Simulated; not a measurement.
The system is YNiC2.

```
Y Ni C
1.0
     3.61052    0.00000    0.00000
     0.00000    2.24280    2.99123
     0.00000   -2.24280    2.99123
Y Ni C
1 1 2
Cartesian
  0.0000 0.0000 0.0188
  1.8053 0.0000 3.6698
  1.8053 -0.6846 1.8140
  1.8053 0.6846 1.8140
```

The cell is a database's computed one.

Program: an electronic-structure code. Alike in all runs: task band structure; potentials or basis all-electron LAPW, scalar-relativistic; spin collinear, ferromagnetic start; cell as given; k mesh 7 × 8 × 8; smearing fermi-dirac 0.05 eV; basis error allowed 0.002 eV/atom.

Problem. Order these runs on this cell by their pressure, lowest first.
A. level LDA; cutoff (eV) 521
B. level PBEsol; cutoff (eV) 517
C. level r2SCAN; cutoff (eV) 516

Solution. A (-8.3 GPa), B (-3.6 GPa), C (-0.3 GPa).

Caveats: the starting moments weren't kept.

Timing: 3 timed runs behind this (inputs of 4 atoms) took 2 to 2.8 min of wall time each, on 4 threads of Arm Neoverse V1. The hosts were shared, so the times are rough. The program was a development build.
